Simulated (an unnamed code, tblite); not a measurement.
CdBr$_{2}$: GFN1-xTB, run from Python

These are simulated results from tblite 0.8.0, not measurements. The cell began as a measured structure and was relaxed with r2SCAN+rVV10 in plane waves (unnamed code). All runs are without spin polarisation.

The symmetry is R-3m (No. 166, trigonal); a = 3.981 Å, c = 18.848 Å in the conventional setting, 28.75 Å³ an atom. Cd is surrounded by 6 Br at 2.78 Å; Br is surrounded by 3 Cd at 2.78 Å.

tblite solves periodic systems at the zone centre alone, so the script builds a cluster of 3×3×1 conventional cells (81 atoms), which folds in a coarse mesh of k points.

Input script:

```python
import json
from ase import Atoms
from ase.build import make_supercell
from ase.units import Bohr, GPa, Hartree
from tblite.interface import Calculator

atoms = Atoms(['Cd', 'Br', 'Br'],
              cell=[[1.990541, 1.149239, 6.282794], [-1.990541, 1.149239, 6.282794], [0.0, -2.298479, 6.282794]],
              scaled_positions=[[-0.0, -0.0, 0.0], [0.250248, 0.250248, 0.250248], [0.749752, 0.749752, 0.749752]],
              pbc=True)
cluster = make_supercell(atoms, [[3, -3, 0], [0, 3, -3], [1, 1, 1]])
calc = Calculator('GFN1-xTB', cluster.numbers, cluster.positions / Bohr, lattice=cluster.cell[:] / Bohr, periodic=cluster.pbc)
calc.set('temperature', 0.02 / Hartree)
calc.set('max-iter', 150)
res = calc.singlepoint()
levels = res.get('orbital-energies') * Hartree
nv = round(res.get('orbital-occupations').sum() / 2)
cells = len(cluster) // len(atoms)
out = {'energy_per_cell': res.get('energy') * Hartree / cells, 'homo': levels[nv - 1], 'lumo': levels[nv],
       'stress': (-res.get('virial') * Hartree / cluster.get_volume() / GPa).tolist(), 'charges': res.get('charges')[:len(atoms)].tolist(), 'electrons': 2 * nv / cells}
json.dump(out, open('results.json', 'w'))
for key, value in out.items():
    print(key, value)
```

Command: `python run.py`.

The log:

```
------------------------------------------------------------
  cycle        total energy    energy error   density error
------------------------------------------------------------
      1     -230.2922657872  -2.2986079E+02   5.0760916E-01
      2     -223.0393408220   7.2529250E+00   4.4126427E-01
      3     -231.2007558183  -8.1614150E+00   2.9945797E-01
      4     -235.4951603864  -4.2944046E+00   1.6139076E-02
      5     -235.4951628060  -2.4196776E-06   1.8022347E-03
      6     -235.4951277687   3.5037326E-05   1.3506150E-03
      7     -235.4951713026  -4.3533850E-05   2.2914971E-04
      8     -235.4951742427  -2.9401672E-06   4.7455623E-05
      9     -235.4951742432  -4.9723781E-10   9.3916058E-07
------------------------------------------------------------

energy_per_cell -237.33889234103273
homo -11.980351600838995
lumo -8.508003760050086
stress [[0.8989672044584894, -1.2088379102684824e-05, -6.677837636536139e-09], [-1.2088379102696348e-05, 0.8989545500659909, 6.669084713382897e-07], [-6.677837815981483e-09, 6.669084713322008e-07, -1.7895298436444194]]
charges [0.19068892743566068, -0.09533908004632681, -0.09534320413886647]
electrons 16.0
```

The cycle table is in hartree for the whole cluster, and the lines after it are in eV (the energy for one cell). The printed stress is in GPa and positive in compression, and the pressure is its mean diagonal.

GFN1-xTB gives a gap of 3.47 eV. On the same cell, plane-wave PBE (unnamed code, 8×8×8 k points and the special points) gives a gap of 2.81 eV and r2SCAN a gap of 3.44 eV; on shared hosts these took about 6.3 and 16 core-seconds on the 3-atom cell. Semilocal gaps usually lie below measured ones. xTB was fitted to molecules, so gaps, charges and pressures of solids can be far off, and the gap also depends on the size of the cluster.

The same script was run on cells scaled at fixed shape and fractional coordinates:

| volume (Å³/atom) | energy (meV/atom) | pressure (GPa, positive in compression) | gap (eV) |
| --- | --- | --- | --- |
| 25.30 | 55.3 | 5.87 | 4.31 |
| 27.02 | 12.1 | 2.39 | 3.86 |
| 28.75 | 0.0 | 0.00 | 3.47 |
| 30.47 | 9.5 | -1.66 | 3.14 |
| 32.19 | 34.1 | -2.84 | 2.85 |

A Birch-Murnaghan fit puts the minimum at 28.74 Å³/atom, 0.0 % below the given cell, with a bulk modulus of 33.1 GPa at fixed shape.

xTB was fitted mostly to molecules, and a small cluster samples few k points, so gaps, pressures and kinks along a curve can be far from a solid's.

The runs are scalar-relativistic, without spin-orbit coupling.
